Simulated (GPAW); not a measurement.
Here is a GPAW 26.7.0 calculation.

File run.py:

```python
from ase.dft.bandgap import bandgap
from ase.io import read, write
from ase.units import GPa
from gpaw import GPAW, PW

atoms = read('POSCAR')

calc = GPAW(mode=PW(600),
            xc='PBE',
            kpts={'size': (10, 10, 10), 'gamma': True},
            occupations={'name': 'fermi-dirac', 'width': 0.05},
            nbands=18,
            convergence={'density': 1e-05, 'energy': 1e-05},
            maxiter=150,
            txt='gpaw.txt')
atoms.calc = calc
energy = atoms.get_potential_energy()
forces = atoms.get_forces()
stress = atoms.get_stress()
calc.write('gs.gpw')
write('result.traj', atoms)
print(f'Energy: {energy:.6f} eV')
print('Forces (eV/A):')
print(forces.round(4))
print('Stress (GPa):', (stress / GPa).round(3))
print('Fermi level:', round(calc.get_fermi_level(), 4), 'eV')
print(f'Gap: {bandgap(calc)[0]:.4f} eV, direct: {bandgap(calc, direct=True)[0]:.4f} eV')
```

Contents of POSCAR:

```
GaSb
1.0
   -2.7534340000      2.7534340000      1.5907070000
    2.7534340000     -2.7534340000      1.5907070000
    2.7534340000      2.7534340000     -1.5907070000
Sb Ga
1 1
Direct
   -0.0029500000     -0.0034320000      0.0044750000
    0.7522860000      0.2464140000      0.4897850000
```

Potentials or basis: GPAW PAW data sets (gpaw-data 1.2.1), pw.

Command:

```bash
$ OMP_NUM_THREADS=1 python run.py
```

Task: What does it give for the pressure?

Result: 0.0 GPa.

Task: Predict the largest force.

Result: 0.209 eV/Å.

Stress tensor (GPa, compression positive):
```
 0.75 -0.02 -0.42
-0.02 -0.03  0.19
-0.42  0.19 -0.66
```

The run has no spin-orbit coupling, so splittings on Sb are missing.

Timing: the PBE single point behind this (2 atoms in its input) took 4.4 min of wall time on one thread of Arm Neoverse V1. The host was shared, so the time is rough.
